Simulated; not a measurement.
**Si2N2O (Cmc2_1): zone-centre phonons and dielectric response**

Perturbation theory with PBEsol on the PBEsol cell, ground state and force constants on a 4×4×4 mesh. No spin polarisation and no zero-point or thermal motion.

The symmetry is Cmc2_1 (No. 36, orthorhombic); a = 8.921 Å, b = 5.518 Å, c = 4.865 Å in the conventional setting, 11.97 Å³ an atom. Si is surrounded by 1 O at 1.63 Å and 3 N at 1.73 Å; N is surrounded by 3 Si at 1.73 Å; O is surrounded by 2 Si at 1.63 Å.

```xyz
10
Lattice="4.4603 -2.7588 0.0000 4.4603 2.7588 0.0000 0.0000 0.0000 4.8653" Properties=species:S:1:pos:R:3 pbc="T T T"
Si    1.5753   -0.8329    3.5465
Si    7.3452    0.8329    1.1138
Si    1.5753    0.8329    1.1138
Si    7.3452   -0.8329    3.5465
N     1.9463   -0.6840    1.8674
N     6.9742    0.6840    4.3000
N     1.9463    0.6840    4.3000
N     6.9742   -0.6840    1.8674
O     4.4603    1.5884    3.8037
O     4.4603   -1.5884    1.3710
```

Optical modes without the longitudinal term:
```csv
ω (cm⁻¹),degeneracy,"IR intensity, summed over the level ((D/Å)²/amu)"
178,1,0.02
207,1,0.15
237,1,0.59
266,1,0.00
308,1,1.11
351,1,5.63
385,1,0.00
411,1,9.19
412,1,0.73
434,1,0.00
467,1,3.40
489,1,12.70
607,1,0.00
635,1,0.06
661,1,1.43
708,1,0.09
716,1,0.23
875,1,68.47
881,1,22.63
898,1,0.00
908,1,76.22
928,1,16.28
963,1,1.11
964,1,0.00
965,1,27.17
1051,1,26.05
1052,1,0.00
```

All optical modes at Γ are real, from 178 to 1052 cm⁻¹ without the longitudinal term; this says nothing of other wave vectors. With the long-range field the highest mode reaches 1198 cm⁻¹. Of the real levels 20 are infrared active, the strongest at 908 cm⁻¹.

ε∞: 3.18, 3.44 and 3.59 along x, y and z. With the ions relaxed, ε⁰ is 5.7, 6.4 and 6.8 along x, y and z. Born charges, averaged over directions: Si +3.33, N -2.34, O -1.99 e.

For comparison, on the r2SCAN cell the mean ε∞ is 3.19 with r2SCAN (ground state on 4×4×4; least gap 5.61 eV in its run on 6×6×6 and the special points).

Time and hardware: 7 timed runs behind this took 3.3 to 31 s of wall time each (median 13 s), on 4 threads of AMD EPYC 9B45 (Zen 5). Among them: PBE band structure (10 atoms), 3.3 s; r2SCAN single point (10 atoms), 4.5 s; PBEsol relaxation (10 atoms), 11 s; PBE relaxation (10 atoms), 13 s; r2SCAN relaxation (10 atoms), 14 s; PBEsol phonon run, 23 s. Launch command: `dft run input.yaml --threads 4 --pin off --max-ram 6451MiB --backend cpu --events-out ev --progress --plain --runs-dir out`. The times give a sense of scale, and aren't a controlled comparison. The hosts were shared, so the times are rough. The program was a development build.
